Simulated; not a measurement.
All numbers below come from DFT PBE, scalar-relativistic, plane waves, PAW. Settings: cutoff 420 eV, Γ-centred meshes no coarser than 0.19 Å⁻¹ for metals and 0.3 Å⁻¹ for insulators (2π included), Gaussian smearing.

Temperature and zero-point effects are left out. The comparison covers the computed candidates alone. For metals, differences of a few meV/atom aren't resolved. Spin–orbit coupling is left out. Magnetic atoms first started from parallel or listed moments, and other orders weren't tried. The functional can misorder magnetic and non-magnetic phases.

Question: Which is lower for FeSb, the rock salt or the caesium chloride structure, and by how much?

Answer: The caesium chloride structure, by 61 meV/atom. It takes 16.1 Å³/atom against 19.4.

Question: Which is lower for FeSb, the nickel arsenide (Fe on Ni sites) or the caesium chloride structure, and by how much?

Answer: The nickel arsenide (Fe on Ni sites) structure, by 352 meV/atom. It takes 17.6 Å³/atom against 16.1.

Question: Which is lower for FeSb, the rock salt or the nickel arsenide (Fe on Ni sites) structure, and by how much?

Answer: The nickel arsenide (Fe on Ni sites) structure, by 413 meV/atom. It takes 17.6 Å³/atom against 19.4.

Cost: 6 of the runs behind this (PBE cell relaxation) took 12 s to 4.8 min of wall time each (median 91 s), on 1 to 2 threads of Arm Neoverse V1 or Arm Neoverse V2 (where recorded). Some hosts were shared, so the times are rough. The program was a development build.
